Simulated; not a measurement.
Runs of the program on Zr2CN. It takes space group R-3m (No. 166, trigonal). The conventional cell has a = 3.290 Å, b = 3.290 Å, c = 16.118 Å, α = 90.00°, β = 90.00°, γ = 120.00°. Zr (site symmetry 3m) has 3 C at 2.32 Å and 3 N at 2.34 Å as nearest neighbours. Around N (site symmetry -3m) lie 6 Zr at 2.34 Å. C (site symmetry -3m) is surrounded by 6 Zr at 2.32 Å. The cell comes from a database or a generator and needn't be the stable form of this composition.

```csv
task,level,U,cell,k mesh,points for each segment of the path,hubbard projectors,double counting,mesh quality,gap on the mesh (eV),pressure (GPa),largest force (eV/Å)
band structure,PBEsol+U,Zr d U = 8 eV,as given,9 × 9 × 9,14,ortho-atomic (the default),fll (the default),not flagged,none,(a),0.13
band structure,PBEsol+U,Zr d U = 3 eV,as given,9 × 9 × 9,14,ortho-atomic (the default),fll (the default),not flagged,none,-2.2,-
single point,PBE0,-,as given,6 × 6 × 6,-,-,-,coarse,none,-,0.02
relaxation of cell and atoms,PBE0,-,relaxed,6 × 6 × 6,-,-,-,coarse,none,-,-
```

Alike in all rows: potentials or basis built-in PAW; no spin polarisation; cutoff (eV) 420; smearing fermi-dirac 0.05 eV.

Fill in the values left out.

(a) 5.4.

Caveats: some runs use coarse meshes; the PAW data sets come from PBE, with cores solved anew for the run's functional, which leaves a small shift of forces and pressure; U without spin polarisation on a metal has little footing (some runs); the plane-wave basis is chosen anew once the cell has moved, so the energies of steps on either side of that aren't comparable (some runs).

A k mesh can miss the band edges, and the runs leave out spin-orbit coupling on Zr.

A gap of «none» marks a metal or a gap under the smearing width.

Not every run made on this cell is shown here.

Wall-clock times with 4 atoms in the input: PBEsol+U band structure (2 runs), 4 s each on 2 threads of Intel Xeon 6975P-C (Granite Rapids); PBE0 single point, 33 s on one NVIDIA H100 GPU, with 2 threads of AMD EPYC 7R13 (Zen 3); PBE0 cell relaxation, 2.5 min on one NVIDIA H100 GPU, with 2 threads of AMD EPYC 7R13 (Zen 3). This isn't a like-for-like benchmark. The hosts were shared, and the program was a development build.
